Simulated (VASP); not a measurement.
Write the native input for VASP 6.6.1 that does the following.

```
Task                   : single point
Functional             : PBEsol
Potentials or basis    : VASP PAW PBE potentials, release 64 (Cu, Pd)
Cutoff                 : 520 eV
k mesh                 : 12 × 12 × 12
Occupations            : fermi-dirac, width 0.08 eV
Spin                   : no spin polarisation
Dipole correction      : no
Further INCAR settings : ALGO = Fast; EDIFF = 1e-07; NBANDS = 18
```

The structure of CuPd lies in POSCAR:

```
CuPd
1.0
    2.9553704634      0.0000000000      0.0000000000
    0.0000000000      2.9553704634      0.0000000000
    0.0000000000      0.0000000000      2.9553704634
Cu Pd
1 1
Direct
    0.0000000000      0.0000000000      0.0000000000
    0.5000000000      0.5000000000      0.5000000000
```

The cell comes from a database or a generator and needn't be the stable form of this composition.

The cell isn't the ideal one: volume scaled by 0.975.

The input as run:

INCAR

```
PREC = Accurate
ENCUT = 520
EDIFF = 1E-7
ISMEAR = -1
SIGMA = 0.08
LREAL = F
LASPH = T
NELM = 100
ALGO = Fast
ISIF = 2
LWAVE = F
LCHARG = F
GGA = PS
NBANDS = 18
```

KPOINTS

```
Automatic mesh
0
Gamma
  12 12 12
```

Potentials or basis: VASP PAW PBE potentials, release 64 (Cu, Pd).

Command:

```bash
$ cat potpaw_PBE.64/Cu/POTCAR potpaw_PBE.64/Pd/POTCAR > POTCAR
$ mpirun -np 1 vasp_std > vasp.out
```

It gave:

```
Pressure               : 1.3 GPa
Band gap on the k mesh : none (metal or under the smearing width)
```

Caveat: the PAW data sets were made with another functional, which shifts forces and pressure a little.

Wall time 21 s on 1 thread of Intel(R) Xeon(R) Platinum 8488C (Sapphire Rapids), on a shared host, peak memory 0.16 GiB.
